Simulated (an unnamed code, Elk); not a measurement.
**How settings move the results for LiAg**

```xyz
2
Lattice="3.1680 0.0000 0.0000 0.0000 3.1680 0.0000 0.0000 0.0000 3.1680" Properties=species:S:1:pos:R:3 pbc="T T T"
Li    0.0000    0.0000    0.0000
Ag    1.5840    1.5840    1.5840
```

Atom numbers follow the list: Li1, Ag2.

The cell is COD entry 9008815, as deposited and not checked against the literature; nothing was relaxed.

Sphere radii of the base run: Li 1.80, Ag 2.60 bohr.

The calculation used DFT, PBE, all-electron APW+lo, Dirac cores, scalar-relativistic bands in Elk 11.2.3 with local patches.

Settings: a Γ-centred 9×9×9 k mesh, Fermi–Dirac smearing of 0.0544 eV, R·Kmax = 8 on the mean sphere radius, lmax = 10, no spin polarisation; the unnamed code's LAPW agrees with Elk's plain run of this crystal in finding no gap (where the two part, Elk's levels and gaps are left out). One setting is then changed at a time.

```tsv
basis extension	free energy less the base's (meV/atom)	charge in the sphere of Li1 (e)	loops	basis size at Γ
as above (base)	0.0	2.167	18	206
nxlo = 1	-1.0	2.167	18	218
conduction local orbitals added	-0.6	2.167	18	330
nxoapwlo = 1 (LAPW in place of APW)	1.6	2.167	18	206
linearisation energies follow the Fermi level	-0.7	2.167	17	206
```

Wall time with 2 atoms in the input: unnamed code, 15 s, on one thread of Arm Neoverse N1 (where recorded). Some hosts were shared, and the unnamed code was a development build.
